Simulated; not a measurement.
The cell is a 4-atom cell of YCuTe2 (P3m1) from a materials database; cell and atoms were relaxed with r2SCAN. Space group P3m1 (No. 156), trigonal; conventional cell a = 4.348 Å, c = 6.895 Å, 28.22 Å³ an atom. Y is surrounded by 6 Te at 3.03–3.15 Å; Cu is surrounded by 4 Te at 2.60–2.61 Å; Te is surrounded by 1 Cu at 2.61 Å and 3 Y at 3.03 Å; Te is surrounded by 3 Cu at 2.60 Å and 3 Y at 3.15 Å.

```
CELL_PARAMETERS angstrom
4.34751 0.00000 0.00000
-2.17375 3.76505 0.00000
0.00000 0.00000 6.89519
ATOMIC_POSITIONS crystal
Y 0.00000 0.00000 0.99009
Cu 0.33333 0.66667 0.36518
Te 0.33333 0.66667 0.74435
Te 0.66667 0.33333 0.26639
```

4 runs of the program on this cell differ in the functional (and in the settings that go with it). Levels are in eV from each run's valence top; v1 is the last filled band, c1 the first empty one.

Run A, mean stress +0.6 GPa (compression positive):
```
point     v5     v3     v1    c1    c2    c3
    Γ  -1.72  -0.01   0.00  1.28  1.50  1.51
    M  -2.42  -1.91  -1.48  0.70  2.82  2.83
    K  -2.71  -2.23  -1.59  1.96  2.51  2.51
    A  -1.54  -1.45  -0.55  1.19  1.45  1.45
    L  -2.39  -2.22  -0.82  0.56  2.26  2.77
    H  -2.68  -2.04  -1.48  1.56  2.10  2.30
```

Run B, mean stress +0.3 GPa (compression positive):
```
point     v5     v3     v1    c1    c2    c3
    Γ  -2.05  -0.11   0.00  2.75  2.90  2.90
    M  -3.17  -2.40  -1.77  1.93  4.36  4.46
    K  -3.69  -2.76  -2.01  3.38  4.03  4.06
    A  -2.09  -1.73  -0.70  2.65  2.84  2.84
    L  -3.37  -2.64  -1.03  1.80  3.76  4.34
    H  -3.45  -2.70  -1.79  2.99  3.62  3.79
```

Run C, mean stress -4.1 GPa (compression positive):
```
point     v5     v3     v1    c1    c2    c3
    Γ  -1.73  -0.01   0.00  1.16  1.43  1.46
    M  -2.48  -1.94  -1.47  0.64  2.74  2.76
    K  -2.77  -2.27  -1.60  1.88  2.46  2.47
    A  -1.60  -1.44  -0.55  1.10  1.40  1.40
    L  -2.45  -2.24  -0.82  0.51  2.17  2.72
    H  -2.71  -2.08  -1.50  1.50  2.03  2.24
```

Run D, mean stress +0.3 GPa (compression positive):
```
point     v5     v3     v1    c1    c2    c3
    Γ  -1.98  -0.10   0.00  2.12  2.27  2.27
    M  -3.06  -2.33  -1.70  1.30  3.70  3.79
    K  -3.58  -2.67  -1.94  2.73  3.36  3.40
    A  -2.00  -1.66  -0.68  2.02  2.20  2.20
    L  -3.26  -2.56  -1.00  1.19  3.12  3.68
    H  -3.35  -2.61  -1.73  2.35  2.96  3.13
```

Q: Match the runs to LDA, PBE, HSE06, PBE0.

A: A is PBE, B is PBE0, C is LDA, D is HSE06. In order of the gap: LDA 0.51, PBE 0.56, HSE06 1.19, PBE0 1.80 eV.

Spin-unpolarised throughout; all numbers are computed.

Spin-orbit coupling is left out, which matters wherever the heavy atoms make up the band edges.

The program warns that its thresholds are loose for a hybrid's stress.

The meshes of the hybrids are coarse, so their gaps aren't converged to the digits shown.

Wall time of the runs with 4 atoms in the input: LDA single point, 16 s; PBE relaxation, 24 s; PBE band structure, 27 s; r2SCAN relaxation, 60 s; PBE0 single point, 4.3 min; HSE06 single point, 4.7 min. They ran on 2 threads of Arm Neoverse V2. Launch command: `dft run input.yaml --threads 2 --pin off --max-ram 2211MiB --backend cpu --events-out ev --progress --plain --runs-dir out`. Each time covers all that its run computed. The hosts were shared, and the program was a development build.
